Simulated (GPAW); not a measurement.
# Sr3SbN (Pm-3m) in GPAW: convergence with plane-wave cutoff (eV)

Aim: find how far plane-wave cutoff (eV) must go before the results for Sr3SbN settle, at RPBE. This setting moves, with any that are tied to it; all else stays.

Program: GPAW 26.7.0. These are calculated values, not measurements. Logs are shortened: lines on timing, memory, paths and dates and some standing lists are left out, and cuts for length are marked. The log counts tension as positive stress, the text compression.

## 1. The structure

It takes space group Pm-3m (No. 221, cubic). The conventional cell has a = 5.195 Å, b = 5.195 Å, c = 5.195 Å, α = 90.00°, β = 90.00°, γ = 90.00°. Sb (site symmetry m-3m) has 12 Sr at 3.67 Å as nearest neighbours. Sr (site symmetry 4/mmm) is surrounded by 2 N at 2.60 Å. N (site symmetry m-3m) is surrounded by 6 Sr at 2.60 Å.

The cell comes from a database or a generator and needn't be the stable form of this composition.

## 2. With plane-wave cutoff (eV) 300

run.py

```python
from ase.dft.bandgap import bandgap
from ase.io import read, write
from ase.units import GPa
from gpaw import GPAW, PW

atoms = read('Sr3SbN.xyz')

calc = GPAW(mode=PW(300),
            xc='RPBE',
            kpts={'size': (4, 4, 4), 'gamma': True},
            occupations={'name': 'fermi-dirac', 'width': 0.05},
            nbands=41,
            convergence={'density': 1e-05, 'energy': 1e-05},
            maxiter=100,
            txt='gpaw.txt')
atoms.calc = calc
energy = atoms.get_potential_energy()
forces = atoms.get_forces()
stress = atoms.get_stress()
calc.write('gs.gpw')
write('result.traj', atoms)
print(f'Energy: {energy:.6f} eV')
print('Forces (eV/A):')
print(forces.round(4))
print('Stress (GPa):', (stress / GPa).round(3))
print('Fermi level:', round(calc.get_fermi_level(), 4), 'eV')
print(f'Gap: {bandgap(calc)[0]:.4f} eV, direct: {bandgap(calc, direct=True)[0]:.4f} eV')
```

Sr3SbN.xyz

```xyz
5
Lattice="5.1949651400 0.0000000000 0.0000000000 0.0000000000 5.1949651400 0.0000000000 0.0000000000 0.0000000000 5.1949651400" Properties=species:S:1:pos:R:3 pbc="T T T"
Sb     0.0000000000      0.0000000000      0.0000000000
Sr     2.5974825700      0.0000000000      2.5974825700
Sr     2.5974825700      2.5974825700      0.0000000000
Sr     0.0000000000      2.5974825700      2.5974825700
N      2.5974825700      2.5974825700      2.5974825700
```

Potentials or basis: the program's PAW data sets (release 1.2.1) made for this functional, pw.

Started as:

```console
$ OMP_NUM_THREADS=1 python run.py
```

Run time: 12 s. Hardware: 1 thread of Intel Xeon Platinum 8488C (Sapphire Rapids), shared host; peak memory 0.16 GiB.

Results:

| Item | Value |
| --- | --- |
| Free energy | -15.2380 eV |
| Pressure | -9.7 GPa |
| Band gap on the k mesh | 0.30 eV, direct |

## 3. With plane-wave cutoff (eV) 350

Edit run.py of step 2 so:

```diff
@@ -7,3 +7,3 @@
 
-calc = GPAW(mode=PW(300),
+calc = GPAW(mode=PW(350),
             xc='RPBE',
```

Sr3SbN.xyz is that of step 2.

Potentials or basis: the program's PAW data sets (release 1.2.1) made for this functional, pw.

Started as:

```console
$ OMP_NUM_THREADS=1 python run.py
```

Wall time 15 s (1 thread of Intel Xeon Platinum 8488C (Sapphire Rapids), shared host); peak memory 0.17 GiB.

What came out:

| Item | Value |
| --- | --- |
| Free energy | -17.4904 eV |
| Pressure | -7.0 GPa |
| Band gap on the k mesh | 0.35 eV, direct |

## 4. With plane-wave cutoff (eV) 400

Edit run.py of step 3 so:

```diff
@@ -7,3 +7,3 @@
 
-calc = GPAW(mode=PW(350),
+calc = GPAW(mode=PW(400),
             xc='RPBE',
```

Sr3SbN.xyz is that of step 3.

Started as:

```console
$ OMP_NUM_THREADS=1 python run.py
```

It took 16 s on 1 thread of Intel Xeon Platinum 8488C (Sapphire Rapids), shared host; peak memory 0.18 GiB.

Results:

| Item | Value |
| --- | --- |
| Free energy | -18.9304 eV |
| Pressure | -4.3 GPa |
| Band gap on the k mesh | 0.33 eV, direct |

## 5. With plane-wave cutoff (eV) 500

Edit run.py of step 4 so:

```diff
@@ -7,3 +7,3 @@
 
-calc = GPAW(mode=PW(400),
+calc = GPAW(mode=PW(500),
             xc='RPBE',
```

Sr3SbN.xyz is that of step 4.

Started as:

```console
$ OMP_NUM_THREADS=1 python run.py
```

It took 24 s on 1 thread of Intel Xeon Platinum 8488C (Sapphire Rapids), shared host; peak memory 0.2 GiB.

What came out:

```yaml
Free_energy: -20.2656 eV
Pressure: -0.4 GPa
Band_gap_on_the_k_mesh: 0.35 eV, direct
```

## 6. With plane-wave cutoff (eV) 600

Edit run.py of step 5 so:

```diff
@@ -7,3 +7,3 @@
 
-calc = GPAW(mode=PW(500),
+calc = GPAW(mode=PW(600),
             xc='RPBE',
```

Sr3SbN.xyz is that of step 5.

Potentials or basis: the program's PAW data sets (release 1.2.1) made for this functional, pw.

Started as:

```console
$ OMP_NUM_THREADS=1 python run.py
```

Run time: 27 s. Hardware: 1 thread of Intel Xeon Platinum 8488C (Sapphire Rapids), shared host; peak memory 0.22 GiB.

Results (log left out):

* Free energy: -20.6886 eV
* Pressure: 1.3 GPa
* Band gap on the k mesh: 0.35 eV, direct

## 7. With plane-wave cutoff (eV) 700

Edit run.py of step 6 so:

```diff
@@ -7,3 +7,3 @@
 
-calc = GPAW(mode=PW(600),
+calc = GPAW(mode=PW(700),
             xc='RPBE',
```

Sr3SbN.xyz is that of step 6.

Started as:

```console
$ OMP_NUM_THREADS=1 python run.py
```

Run time: 27 s. Hardware: 1 thread of Intel Xeon Platinum 8488C (Sapphire Rapids), shared host; peak memory 0.25 GiB.

It converged, with:

| Item | Value |
| --- | --- |
| Free energy | -20.8085 eV |
| Pressure | 1.9 GPa |
| Band gap on the k mesh | 0.35 eV, direct |

## 8. With plane-wave cutoff (eV) 800

Edit run.py of step 7 so:

```diff
@@ -7,3 +7,3 @@
 
-calc = GPAW(mode=PW(700),
+calc = GPAW(mode=PW(800),
             xc='RPBE',
```

Sr3SbN.xyz is that of step 7.

Started as:

```console
$ OMP_NUM_THREADS=1 python run.py
```

Run time: 45 s. Hardware: 1 thread of Intel Xeon Platinum 8488C (Sapphire Rapids), shared host; peak memory 0.28 GiB.

The run converged. Its results:

```
Free energy            : -20.8398 eV
Pressure               : 2.1 GPa
Band gap on the k mesh : 0.35 eV, direct
```

## 9. With plane-wave cutoff (eV) 1000

Edit run.py of step 8 so:

```diff
@@ -7,3 +7,3 @@
 
-calc = GPAW(mode=PW(800),
+calc = GPAW(mode=PW(1000),
             xc='RPBE',
```

Sr3SbN.xyz is that of step 8.

Potentials or basis: the program's PAW data sets (release 1.2.1) made for this functional, pw.

Started as:

```console
$ OMP_NUM_THREADS=1 python run.py
```

Wall time 56 s (1 thread of Intel Xeon Platinum 8488C (Sapphire Rapids), shared host); peak memory 0.35 GiB.

The run converged. Its results:

```yaml
Free_energy: -20.8495 eV
Pressure: 2.2 GPa
Band_gap_on_the_k_mesh: 0.35 eV, direct
```

## 10. With plane-wave cutoff (eV) 1200

Edit run.py of step 9 so:

```diff
@@ -7,3 +7,3 @@
 
-calc = GPAW(mode=PW(1000),
+calc = GPAW(mode=PW(1200),
             xc='RPBE',
```

Sr3SbN.xyz is that of step 9.

Potentials or basis: the program's PAW data sets (release 1.2.1) made for this functional, pw.

Started as:

```console
$ OMP_NUM_THREADS=1 python run.py
```

gpaw.txt:

```text
__  _  _
 | _ |_)|_||  |
 |__||  | ||/\| - 26.7.0

Input parameters:
  mode=PW(ecut=1200.0),
  convergence={'density': 1e-05, 'energy': 1e-05},
  kpts=MonkhorstPack(size=(4, 4, 4), gamma=True),
  maxiter=100,
  nbands=41,
  occupations=Occupations(name='fermi-dirac', width=0.05),
  xc=XC(name='RPBE')

Diagonalizing LCAO Hamiltonian
Converting LCAO to pw mode
    .------------.
   /|            |
  / |            |
 *  |            |
 | Sr    N       |
 |  |            |
 |  .---Sr-------.
 | /     Sr     /
 |/            /
 Sb-----------*

Atoms  # Å, Bohr magnetons
|   | symbol |        x |        y |        z |    initial magnetic moments |
|---|--------|----------|----------|----------|-----------------------------|
| 0 |     Sb | 0.000000 | 0.000000 | 0.000000 | ( 0.0000,  0.0000,  0.0000) |
| 1 |     Sr | 2.597483 | 0.000000 | 2.597483 | ( 0.0000,  0.0000,  0.0000) |
| 2 |     Sr | 2.597483 | 2.597483 | 0.000000 | ( 0.0000,  0.0000,  0.0000) |
| 3 |     Sr | 0.000000 | 2.597483 | 2.597483 | ( 0.0000,  0.0000,  0.0000) |
| 4 |      N | 2.597483 | 2.597483 | 2.597483 | ( 0.0000,  0.0000,  0.0000) |

Unit cell  # Å
| periodic |        x |        y |        z |  lengths |    angles |
|----------|----------|----------|----------|----------|-----------|
|      yes | 5.194965 | 0.000000 | 0.000000 | 5.194965 | 90.000000 |
|      yes | 0.000000 | 5.194965 | 0.000000 | 5.194965 | 90.000000 |
|      yes | 0.000000 | 0.000000 | 5.194965 | 5.194965 | 90.000000 |

Number of symmetries: 48
Symmetry operations  # r_c * U_cc + t_c -> r_c
|    | kind |            matrix            |
|----|------|------------------------------|
|  0 |  E   |  1, 0, 0,  0, 1, 0,  0, 0, 1 |
|  1 |  σ   |  1, 0, 0,  0, 1, 0,  0, 0,-1 |
|  2 |  σ   |  1, 0, 0,  0, 0, 1,  0, 1, 0 |
|  3 |  C4  |  1, 0, 0,  0, 0, 1,  0,-1, 0 |
|  4 |  C4  |  1, 0, 0,  0, 0,-1,  0, 1, 0 |
|  5 |  σ   |  1, 0, 0,  0, 0,-1,  0,-1, 0 |
|  6 |  σ   |  1, 0, 0,  0,-1, 0,  0, 0, 1 |
|  7 |  C2  |  1, 0, 0,  0,-1, 0,  0, 0,-1 |
|  8 |  σ   |  0, 1, 0,  1, 0, 0,  0, 0, 1 |
|  9 |  C2  |  0, 1, 0,  1, 0, 0,  0, 0,-1 |
| 10 |  C3  |  0, 1, 0,  0, 0, 1,  1, 0, 0 |
| 11 |  S6  |  0, 1, 0,  0, 0, 1, -1, 0, 0 |
| 12 |  S6  |  0, 1, 0,  0, 0,-1,  1, 0, 0 |
| 13 |  C3  |  0, 1, 0,  0, 0,-1, -1, 0, 0 |
| 14 |  C4  |  0, 1, 0, -1, 0, 0,  0, 0, 1 |
| 15 |  S4  |  0, 1, 0, -1, 0, 0,  0, 0,-1 |
| 16 |  C3  |  0, 0, 1,  1, 0, 0,  0, 1, 0 |
| 17 |  S6  |  0, 0, 1,  1, 0, 0,  0,-1, 0 |
| 18 |  σ   |  0, 0, 1,  0, 1, 0,  1, 0, 0 |
| 19 |  C4  |  0, 0, 1,  0, 1, 0, -1, 0, 0 |
| 20 |  C2  |  0, 0, 1,  0,-1, 0,  1, 0, 0 |
| 21 |  S4  |  0, 0, 1,  0,-1, 0, -1, 0, 0 |
| 22 |  S6  |  0, 0, 1, -1, 0, 0,  0, 1, 0 |
| 23 |  C3  |  0, 0, 1, -1, 0, 0,  0,-1, 0 |
| 24 |  S6  |  0, 0,-1,  1, 0, 0,  0, 1, 0 |
| 25 |  C3  |  0, 0,-1,  1, 0, 0,  0,-1, 0 |
| 26 |  C4  |  0, 0,-1,  0, 1, 0,  1, 0, 0 |
| 27 |  σ   |  0, 0,-1,  0, 1, 0, -1, 0, 0 |
| 28 |  S4  |  0, 0,-1,  0,-1, 0,  1, 0, 0 |
| 29 |  C2  |  0, 0,-1,  0,-1, 0, -1, 0, 0 |
| 30 |  C3  |  0, 0,-1, -1, 0, 0,  0, 1, 0 |
| 31 |  S6  |  0, 0,-1, -1, 0, 0,  0,-1, 0 |
| 32 |  C4  |  0,-1, 0,  1, 0, 0,  0, 0, 1 |
| 33 |  S4  |  0,-1, 0,  1, 0, 0,  0, 0,-1 |
| 34 |  S6  |  0,-1, 0,  0, 0, 1,  1, 0, 0 |
| 35 |  C3  |  0,-1, 0,  0, 0, 1, -1, 0, 0 |
| 36 |  C3  |  0,-1, 0,  0, 0,-1,  1, 0, 0 |
| 37 |  S6  |  0,-1, 0,  0, 0,-1, -1, 0, 0 |
| 38 |  σ   |  0,-1, 0, -1, 0, 0,  0, 0, 1 |
| 39 |  C2  |  0,-1, 0, -1, 0, 0,  0, 0,-1 |
| 40 |  σ   | -1, 0, 0,  0, 1, 0,  0, 0, 1 |
| 41 |  C2  | -1, 0, 0,  0, 1, 0,  0, 0,-1 |
| 42 |  C2  | -1, 0, 0,  0, 0, 1,  0, 1, 0 |
| 43 |  S4  | -1, 0, 0,  0, 0, 1,  0,-1, 0 |
| 44 |  S4  | -1, 0, 0,  0, 0,-1,  0, 1, 0 |
| 45 |  C2  | -1, 0, 0,  0, 0,-1,  0,-1, 0 |
| 46 |  C2  | -1, 0, 0,  0,-1, 0,  0, 0, 1 |
[... 89 lines left out ...]
    Using partial waves for Sr as LCAO basis

  N:
    name:    Nitrogen
    Z:       7.0
    valence: 5
    core:    2
    charge:  0.0  # [|e|]
    compensation charges:
      type: gauss
      rc: 0.18  # [Å]
      lmax: 2
    cutoffs:
      filter: 1.11  # [Å]
      core: 0.96  # [Å]
    projectors
    | kind |    occ | energy [eV] | rcut [Å] |
    |------|--------|-------------|----------|
    |   2s |  2.000 |     -18.658 |    0.603 |
    |   2p |  3.000 |      -7.050 |    0.529 |
    |    s |        |       8.553 |    0.603 |
    |    p |        |      20.161 |    0.529 |
    |    d |        |       0.000 |    0.577 |

    Using partial waves for N as LCAO basis

Reference energy: -437285.542000  # eV

eigensolver:
  PPCG
  Converge bands: occupied
  niter=2

density mixing:
  MSR1-Mixer
  Pratt-step length: 0.05
  Maximum mixing coefficient: 0.75
  Old densities: 10
  SVD Regularization: 0.005
  Good broyden scale: 1.0
  Trust region scale: 1.0
  Backstep threshold: 4.0
  History deletion threshold: 6.0
  Fourier metric: weight=20.0, sigma=0.015

occupation numbers:
  Fermi-Dirac:
    width: 0.0500  # eV

poisson solver:
  ecut: 9600.0  # eV

xc functional:
  name: RPBE with 2 nearest neighbor stencil

convergence criteria:
- Maximum integral of absolute [dens]ity change: 1e-05 electrons / valence electron
- Maximum [total energy] change in last 3 cyles: 1e-05 eV / valence electron
- Maximum integral of absolute [eigenst]ate change: 4e-08 eV^2 / valence electron
maximum number of iterations: 100

SCF iterations
|iter     | |      energy | eigst |  dens |
|---------|-|-------------|-------|-------|
|iter:   1| |  -24.248683 | +0.81 |       |
|iter:   2| |  -23.399862 | -0.62 | -1.05 |
|iter:   3| |  -20.894163 | -0.62 | -1.13 |
|iter:   4| |  -20.839203 | -1.90 | -1.48 |
|iter:   5| |  -20.844627 | -2.75 | -1.68 |
|iter:   6| |  -20.849406 | -3.96 | -2.26 |
|iter:   7| |  -20.850384 | -4.35 | -2.63 |
|iter:   8| |  -20.850426 | -5.90 | -3.44 |
|iter:   9| |  -20.850428c| -6.53 | -3.94 |
|iter:  10| |  -20.850429c| -7.90c| -4.68 |
|iter:  11| |  -20.850429c| -7.92c| -5.21c|

Converged in 11 steps
Energy contributions relative to reference atoms: (reference = -437285.542000)

Energy contributions:
  Kinetic:          18.768823
  Coulomb:         -10.563209
  Zero:             -0.532105
  External:          0.000000
  Xc:              -28.523441
  Entropy:          -0.000997
  Spinorbit:         0.000000
  ----------------------------
  Free energy:     -20.850928
  Extrapolated:    -20.850429

dipole moment: (-39.123088, -39.123088, -39.123088)  # |e|*Ang

Fermi level: 6.310
Eigenvalues  # (at kpt = [0.000, 0.000, 0.000])
| band index |      eig [eV] | occ [0-2] |
|------------|---------------|-----------|
|          0 |       -28.971 |     2.000 |
|        ... |               |           |
|         17 |        -5.785 |     2.000 |
|         18 |        -2.513 |     2.000 |
|         19 |         5.127 |     2.000 |
|         20 |         5.127 |     2.000 |
|         21 |         5.127 |     2.000 |
|         22 |         6.123 |     1.953 |
[... 8 lines left out ...]
|         31 |        10.695 |     0.000 |
|         32 |        10.695 |     0.000 |
|        ... |               |           |
|         40 |        14.395 |     0.000 |

Gap: 0.353 eV
Transition (v -> c):
  (s=0, k=0, n=24, [0.00, 0.00, 0.00]) -> (s=0, k=0, n=25, [0.00, 0.00, 0.00])
No difference between direct/indirect transitions

Forces  # eV/Ang
|        x |        y |        z |
|----------|----------|----------|
|  0.00000 |  0.00000 |  0.00000 |  # Sb   0
|  0.00000 | -0.00000 |  0.00000 |  # Sr   1
|  0.00000 |  0.00000 | -0.00000 |  # Sr   2
| -0.00000 |  0.00000 |  0.00000 |  # Sr   3
|  0.00000 | -0.00000 |  0.00000 |  # N    4

Stress tensor  # eV/Ang^3
|         x |         y |         z |
|-----------|-----------|-----------|
| -0.013909 |  0.000000 |  0.000000 |
|  0.000000 | -0.013909 |  0.000000 |
|  0.000000 |  0.000000 | -0.013909 |

# Writing to gs.gpw (mode='')
```

Wall time 71 s (1 thread of Intel Xeon Platinum 8488C (Sapphire Rapids), shared host); peak memory 0.41 GiB.

Results:

- Free energy: -20.8509 eV
- Pressure: 2.2 GPa
- Band gap on the k mesh: 0.35 eV, direct

## 11. Summary

```
plane-wave cutoff (eV)  energy less the tightest run, at zero smearing (meV/atom)  pressure (GPa)  gap on the mesh (eV)  SCF cycles  CPU time (s)  peak memory (GiB)
                   300                                                    1122.63           -9.70                 0.296          11            12               0.16
                   350                                                     672.12           -6.98                 0.349          11            15               0.17
                   400                                                     384.11           -4.25                 0.330          11            16               0.18
                   500                                                     117.06           -0.44                 0.349          11            24                0.2
                   600                                                      32.46            1.29                 0.352          11            27               0.22
                   700                                                       8.49            1.93                 0.352          11            27               0.25
                   800                                                       2.23            2.14                 0.353          11            45               0.28
                  1000                                                       0.29            2.23                 0.353          11            56               0.35
                  1200                                                       0.00            2.23                 0.353          11            71               0.41
```

Against the tightest run, the energy stays within 1 meV/atom from 1000 on; the pressure stays within 0.1 GPa from 800 on; the gap on the mesh stays within 0.01 eV from 500 on. The tightest run that finished is the yardstick and may itself not be fully converged.

Caveats: spin-orbit coupling is left out, which moves the levels of the heavy elements.
